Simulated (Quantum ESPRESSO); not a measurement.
ScGa3 under changes of volume

One of the cells (17.167 Å³/atom); the others are scaled copies at fixed shape and fractional positions:

```
Ga Sc
1.0
     4.09500    0.00000    0.00000
     0.00000    4.09500    0.00000
     0.00000    0.00000    4.09500
Ga Sc
3 1
Direct
  0.50000 0.50000 0.00000
  0.50000 0.00000 0.50000
  0.00000 0.50000 0.50000
  0.00000 0.00000 0.00000
```

- Program: Quantum ESPRESSO 7.5
- Functional: LDA
- Potentials or basis: PseudoDojo 0.4.1 SR LDA standard
- Cutoff: 1088 eV
- Density cutoff: 4354 eV
- k mesh: 7 × 7 × 7
- Occupations: fermi-dirac, width 0.05 eV
- Spin: no spin polarisation

```tsv
volume (Å³/atom)	energy over the lowest point (meV/atom)	pressure (GPa)
16.137	0.00	-1.3
16.481	4.73	-2.9
16.824	12.53	-4.3
17.167	22.90	-5.5
17.511	35.56	-6.6
17.854	50.39	-7.6
18.197	?	?
```

What does the run at 18.197 Å³/atom give?

Energy over the lowest point 67.29 meV/atom; pressure -8.5 GPa.

Worked out: A Birch-Murnaghan fit of order 3 (a polynomial in V^(-2/3)) to the other rows has its minimum at 15.83 Å³/atom, just outside them, with B0 = V·E''(V) = 80 GPa and B' = 4.6. It gives 66.97 meV/atom at 18.197 Å³/atom, against the run's 67.29, and -dE/dV = -8.1 GPa, against -8.5.

Energies are extrapolated to zero smearing.

Timing: 7 timed runs behind this (LDA single point; inputs of 4 atoms) took 38 to 42 s of wall time each (median 40 s), on one thread of AMD EPYC 7B13 (Zen 3). Launch command: `OMP_NUM_THREADS=1 pw.x -in pw.in > pw.out`. The hosts were shared, so the times are rough.
